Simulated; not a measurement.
Runs of the program on AgI. It takes space group Fm-3m (No. 225, cubic). The conventional cell has a = 6.169 Å, b = 6.169 Å, c = 6.169 Å, α = 90.00°, β = 90.00°, γ = 90.00°. I (site symmetry m-3m) is surrounded by 6 Ag at 3.08 Å. Around Ag (site symmetry m-3m) lie 6 I at 3.08 Å. Measurements of this composition are mostly on another form, of space group No. 229.

```tsv
task	potentials or basis	spin	cell	k mesh	cutoff (eV)	gap on the mesh (eV)	pressure (GPa)
relaxation of cell and atoms	all-electron LAPW, scalar-relativistic	off	relaxed to 10 GPa	8 × 8 × 8	-	-	10.0
relaxation of cell and atoms	all-electron LAPW, scalar-relativistic	off	relaxed to 30 GPa	8 × 8 × 8	-	-	30.0
relaxation of cell and atoms	all-electron LAPW, scalar-relativistic	off	relaxed	8 × 8 × 8	-	-	0.0
relaxation of cell and atoms	all-electron LAPW, scalar-relativistic	off	relaxed to 20 GPa	8 × 8 × 8	-	-	20.0
band structure	all-electron LAPW, relativistic spinors	SOC, no magnetisation	as given	6 × 6 × 6	196	0.38	(a)
band structure	all-electron LAPW, scalar-relativistic	off	as given	6 × 6 × 6	196	0.63	-3.3
relaxation of cell and atoms	all-electron LAPW, scalar-relativistic	off	relaxed to 5 GPa	8 × 8 × 8	-	-	5.0
```

Alike in all rows: level PBEsol; smearing fermi-dirac 0.05 eV; basis error allowed 0.001 eV/atom.

Fill in the values left out.

(a) -3.2.

Caveats: spin-orbit coupling is left out, which moves the levels of the heavy elements (some runs).

A k mesh can miss the band edges, and rows without SOC leave out spin-orbit coupling on Ag, I.

Wall times with 2 atoms in the input: PBEsol band structure, 3 s on one thread of AMD EPYC 9R45 (Zen 5); PBEsol band structure with spin-orbit coupling, 20 s on one thread of AMD EPYC 9R45 (Zen 5); PBEsol cell relaxation (5 runs), 31 to 45 s each on one thread of Arm Neoverse V1. Each time covers all that its run computed. The hosts were shared, so the times are rough. The program was a development build.
